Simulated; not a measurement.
**MnRh under strain**

Computed with DFT PBEsol, scalar-relativistic, plane waves, PAW. Run with 420 eV cutoff, 18×18×18 k-mesh, Gaussian smearing of 0.10 eV, collinear spin.

The relaxed crystal:

```
CELL_PARAMETERS angstrom
2.98765 0.00000 0.00000
0.00000 2.98765 0.00000
0.00000 0.00000 2.98765
ATOMIC_POSITIONS crystal
Mn 0.00000 0.00000 0.00000
Rh 0.50000 0.50000 0.50000
```

Deformation: all cell vectors scaled alike, the atoms relaxed, all within the symmetry that the strain leaves. Energies are extrapolated to zero smearing.

| strain (%) | ΔE (meV/atom) | a (Å) | b (Å) | c (Å) | moment (μB/cell) |
| --- | --- | --- | --- | --- | --- |
| -6.0 | 350.5 | 2.808 | 2.808 | 2.808 | 3.74 |
| -4.0 | 144.2 | 2.868 | 2.868 | 2.868 | 3.88 |
| -2.0 | 33.2 | 2.928 | 2.928 | 2.928 | 3.97 |
| +0.0 | 0.0 | 2.988 | 2.988 | 2.988 | 4.04 |
| +2.0 | 29.2 | 3.047 | 3.047 | 3.047 | 4.09 |
| +4.0 | 108.4 | 3.107 | 3.107 | 3.107 | 4.13 |
| +6.0 | 225.6 | 3.167 | 3.167 | 3.167 | 4.19 |

What stiffness (1/V) d²E/dε² at zero strain does a cubic fit over all points give?

A cubic fit gives (1/V) d²E/dε² = 1926 GPa at zero strain (nine times the bulk modulus at fixed shape).

Cost: 7 of the runs behind this (PBEsol single point; inputs of 2 atoms) needed 17 to 26 s of wall time each (median 20 s), on one thread of Arm Neoverse V1 or Arm Neoverse V2. The hosts were shared, so the times are rough. The program was a development build.
